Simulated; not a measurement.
The cell is an 11-atom cell of La₃TaO₇ (Cmmm) from a materials database; cell and atoms were relaxed with r2SCAN. The symmetry is Cmmm (No. 65, orthorhombic); conventional cell a = 7.689 Å, b = 11.120 Å, c = 3.956 Å, 15.38 Å³ an atom. La has 8 O at 2.45–2.75 Å; La has 6 O at 2.34–2.47 Å; Ta has 6 O at 1.98–2.00 Å; O has 2 Ta at 1.98 Å; O has 1 Ta at 2.00 Å and 3 La at 2.47–2.75 Å; O has 4 La at 2.34–2.45 Å.

4 runs of a plane-wave code on this cell differ in the functional (and in the settings that go with it). Levels are in eV from each run's valence top; v1 is the last filled band, c1 the first empty one.

Run A, mean stress -1.0 GPa (compression positive):
```
point     v2     v1    c1    c2
    Γ  -0.37  -0.29  5.87  5.97
    Y  -0.63   0.00  6.18  6.50
   C₀  -0.47  -0.17  6.10  6.44
```

Run B, mean stress +2.3 GPa (compression positive):
```
point     v2     v1    c1    c2
    Γ  -0.36  -0.23  3.70  3.79
    Y  -0.58  -0.02  3.92  4.08
   C₀  -0.43  -0.18  3.85  4.18
```

Run C, mean stress 0.0 GPa (compression positive):
```
point     v2     v1    c1    c2
    Γ  -0.34  -0.25  4.11  4.21
    Y  -0.60   0.00  4.34  4.57
   C₀  -0.43  -0.16  4.28  4.61
```

Run D, mean stress -1.0 GPa (compression positive):
```
point     v2     v1    c1    c2
    Γ  -0.37  -0.29  5.11  5.21
    Y  -0.64   0.00  5.42  5.74
   C₀  -0.47  -0.17  5.34  5.68
```

Problem. Match the runs to PBE, r2SCAN, HSE06, PBE0.

Solution. A is PBE0, B is PBE, C is r2SCAN, D is HSE06. In order of the gap: PBE 3.67, r2SCAN 4.09, HSE06 5.10, PBE0 5.86 eV. The stress vanishes for r2SCAN, which relaxed the cell.

Calculated for a static, non-magnetic cell.

Spin-orbit coupling is left out, which matters wherever the heavy atoms make up the band edges.

The program warns that its thresholds are loose for a hybrid's stress.

The meshes of the hybrids are coarse, so their gaps aren't converged to the digits shown.

Wall time of the runs with 11 atoms in the input: PBE band structure, 7.7 s; r2SCAN single point, 7.8 s; r2SCAN relaxation, 14 s; PBE relaxation, 14 s; PBE0 single point, 36 s; HSE06 single point, 45 s. They ran on one NVIDIA H100 GPU, with 2 threads of AMD EPYC 7R13 (Zen 3). This isn't a like-for-like benchmark. The hosts were shared, so the times are rough. The program was a development build.
